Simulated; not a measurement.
A sound run on Cr (P63/mmc), total moment held at 0.28 μB (DFT, LDA, PAW with the program's default frozen-core files, scalar-relativistic):

```yaml
crystal:
  lattice:
    - [2.714, 0.0, 0.0]
    - [-1.357, 2.3503929459, 0.0]
    - [0.0, 0.0, 4.41]
  atoms:
    - { symbol: Cr, position: [0.3333333333, 0.6666666667, 0.25], spin: 0.14 }
    - { symbol: Cr, position: [0.6666666667, 0.3333333333, 0.75], spin: 0.14 }
magnetization:
  spin_polarized: true
  initial_magnetization: 0.28
  spin_locking: { lock_magnetization: hard }
kpoints:
  mp_grid: { grid: [12, 12, 7] }
scf:
  occupations: { method: fermi_dirac, width: 0.03 }
  lower_state_search: "off"
hamiltonian:
  xc: lda
  pseudopotentials: { kind: paw }
output:
  forces: true
  stress: true
  eigenvalues: true
```

It converged in 10 iterations. Site moments (μB): Cr1 0.13, Cr2 0.13. Cell moment 0.28 μB. Pressure -39.12 GPa.

The input is then changed, output keys apart:

```diff
+basis:
+  xc_grid: 2
```

Task: How does the run end?

Result: The run converged. Free energy -6644.3135 eV against -6644.3135 eV, cell moment 0.28 μB, pressure -39.12 GPa. The change did no harm here: the energy is that of the sound run to 1 meV per atom.
```
Warning: output.stress: scf.convergence.dr2_threshold = 1e-7 eV (the SCF's general default) is looser than the 2e-10 eV advised for a printed stress (1e-10 eV for each atom of the cell: 2). What an SCF threshold leaves in a stress goes as its square root, and in the free energy as the threshold itself, and one threshold admits the most on a small cell: of the crystals measured, under no hybrid fun …
Engine: dft
Pseudopotentials: kind: paw
Pseudopotential: Cr, paw, valence charge 14, recommended cutoff 420 eV (normal), Cr.paw
Functional definition: SPW92
  exchange = slater_x
  correlation = pw_c
Crystal: 2 atoms, lattice volume = 28.131 Å³
Basis set: ecut = 420 eV, 549 PW (Γ), exchange–correlation on 40×40×60 points (8 copies of the dense FFT grid, shifted against one another)
Bands: 19, of which v1, the nominal top of the filled ones, is band 14 counted from 1 (13 counted from 0)
Symmetry: 24 space group operations
Space group: P63/mmc (ITA 194), of the structure as read, at distance tolerance 3.0e-5 Å
Magnetic group: BNS 194.263 (UNI 1493), of the structure as read, at distance tolerance 3.0e-5 Å
k-points: 76 of 1008
Non-local potential: Cr, projectors of the file, l = 0: 3, l = 1: 2, l = 2: 3, l = 3: 1
PAW form: soft (Blöchl's): semilocal exchange-correlation on the pseudo side does not see the compensation charge
PAW frozen core: Cr, regenerated for the run's functional, and the local potential with it (the file was generated under x = pbe(κ = 0.804, μ = 0.2195149727645171), c = pbe(β = 0.06672455060314922))
PAW one-centre angular grid: Cr, 590 points (default); XC on 64 Gauss nodes
Initial density: superposition of atomic densities (chi_scale 0.1, normalization cell)
[...]
  E_ewald      = -3376.821965
  E_core_change = 0.730249  (= ΣΔE_core)
  E_smearing   = -0.017878  (= −TS)
  E_closure    = 0.000000  (closes the sum)
  Σ components = -6644.313465   (vs F -6644.313465, Δ=0.00e0)
--- Forces (eV/Å), atoms counted from 1 ---
  atom   1  Cr     0.00000000    -0.00000000     0.00000000
  atom   2  Cr     0.00000000     0.00000000     0.00000000
  max |Σ_I F_I| component: 0.00e0 eV/Å
--- Stress (GPa, compression-positive) ---
      -41.869880       0.000000       0.000000
       -0.000000     -41.869880       0.000000
        0.000000       0.000000     -33.609667
  P = ⅓ Tr σ = -39.1165 GPa (-391.165 kbar)
--- Band table (eV; the first three rows and the last of 152) ---
  k-point 0 ↑: bands = ["-56.0476", "-55.9550", "-27.9052", "-27.5061", "-27.5061", "-27.4373", "-27.4373", "-27.4002", "7.9134", "11.5082", "14.5044", "14.5095", "14.5095", "14.8854", "14.8854", "15.3402", "15.3402", "15.4707", "16.6015"]
  k-point 1 ↑: bands = ["-56.0430", "-55.9596", "-27.8807", "-27.5027", "-27.5027", "-27.4408", "-27.4408", "-27.4259", "8.0936", "11.4309", "14.4366", "14.4577", "14.4577", "14.8213", "14.8213", "15.0273", "15.4776", "15.4776", "16.5916"]
  k-point 2 ↑: bands = ["-56.0303", "-55.9725", "-27.8120", "-27.4973", "-27.4932", "-27.4932", "-27.4503", "-27.4503", "8.6154", "11.0830", "14.2593", "14.3040", "14.3947", "14.3947", "14.6698", "14.6698", "15.7794", "15.7794", "16.5306"]
  k-point 75 ↓: bands = ["-55.8089", "-55.8089", "-27.6975", "-27.6975", "-27.6251", "-27.5912", "-27.3826", "-27.3826", "13.0089", "13.0773", "13.0773", "13.1241", "13.9715", "13.9715", "15.3011", "15.5670", "16.7798", "16.7798", "21.4544"]
```

Timing: two timed runs behind this (inputs of 2 atoms) took 4 s of wall time each, on one thread of Arm Neoverse V2. Launch command: `dft run input.yaml --threads 1 --pin off --max-ram 3072MiB --backend cpu --events-out ev --progress --plain --runs-dir out`. The hosts were shared, and the program was a development build.
